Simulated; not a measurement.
**W3N4: strain energy, fitted**

W3N4, Pm-3m, a = 4.180 Å. The structure is a COD entry; whether it is the stable form wasn't checked. The program: PBEsol, PAW, 420 eV, Γ-centred 8×8×8 mesh on 7 atoms, Gaussian smearing 0.10 eV; no spin polarisation. Series: biaxial strain in the a-b plane, c and atoms relaxed; x is the strain in per cent. y is the free energy over the unstrained cell, V0 = 10.433 Å³/atom.

```tsv
x (%)	y (meV/atom)
-2.0	?
-1.0	5.34
0.0	0.00
1.0	4.96
2.0	19.56
```

Question: Fit y = c2 x² + c3 x³ to the other rows, turn c2 into a modulus, and predict the missing energy.

Answer: Least squares on the rows shown. y = 5.1734 x² − 0.14317 x³. In eV per unit strain² c2 is 51.73; M is the biaxial modulus (E = M V0 ε²): 51.73 × 160.2 / (10.433) = 794 GPa. At x = -2.0 the fit asked for gives 21.84 meV/atom. The run gave 22.62 meV/atom, so the fit is 0.78 meV/atom too low, 3.4 % of the span of the series, against an rms of 0.04 meV/atom on the fitted rows. The row lies outside the fitted range. With a term in x⁴ added, a fit to the same known rows (none to spare) predicts 22.60 meV/atom, so most of the miss is curvature that the known rows already hold.

Spin–orbit coupling is left out, which can shift energies with elements as heavy as these.

Wall times with 7 atoms in the input, where recorded: PBEsol single point, 2.7 s; PBEsol cell relaxation (4 runs), 19 to 29 s each. They ran on 2 threads of Arm Neoverse V2. This isn't a like-for-like benchmark. The hosts were shared, so the times are rough. The program was a development build.
